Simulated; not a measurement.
## AlCo₃C: do energies and stresses tell the same story?

Method: DFT PBE, scalar-relativistic, plane waves, PAW.

Cutoff 420 eV; k points 10×10×10 on the computed 5-atom cell (Γ-centred); Gaussian smearing, width 0.10 eV; no spin polarisation.

Relaxed cell: Pm-3m, a = 3.719 Å, b = 3.719 Å, c = 3.719 Å, α = 90.00°, β = 90.00°, γ = 90.00°, 5 atoms in the primitive cell. Whether it is the stable form of this composition wasn't checked.

Energies at zero smearing and pressures from the stress tensor, at volumes with shape and atoms relaxed:
```
V (Å³/atom) E − E(first) (meV/atom) P (GPa)
      9.050                     0.00    39.46
      9.359                   -63.68    27.06
      9.668                  -105.31    16.54
      9.976                  -128.25     7.60
     10.285                  -135.31    -0.01
     10.593                  -128.83    -6.47
     10.902                  -110.88   -11.96
     11.313                   -72.00   -18.02
```

Task: Check P = −dE/dV between neighbouring volumes, and get the bulk modulus from the pressures alone.

Result: With 1 eV/Å³ = 160.2 GPa:
```csv
middle V (Å³/atom),−ΔE/ΔV (GPa),mean P (GPa)
9.205,33.066,33.261
9.513,21.618,21.801
9.822,11.916,12.068
10.130,3.661,3.795
10.439,-3.361,-3.238
10.747,-9.322,-9.217
11.107,-15.144,-14.991
```

The two differ by 0.19 GPa at most. The mean of two end pressures misses the average over a step by about ΔV² P″/12, up to 0.17 GPa here; with that taken off 0.04 GPa remains. The stress is the derivative of the free energy, not of the energy at zero smearing, and with free energies 0.01 GPa remains. Around V = 10.285 Å³/atom, the two neighbours give B = −V ΔP/ΔV = 10.285 × 14.07 / 0.617 = 234.4 GPa, against B0 = 233.4 GPa from the Birch–Murnaghan fit of the energies.

A ferromagnetic start lost its moments in a first run, so spin was left out; other magnetic orders weren't tried.

Wall times with 5 atoms in the input, where recorded: PBE single point (8 runs), 3.5 to 50 s each; PBE cell relaxation, 21 s. They ran on one thread (processor not recorded). This isn't a like-for-like benchmark. The program was a development build.
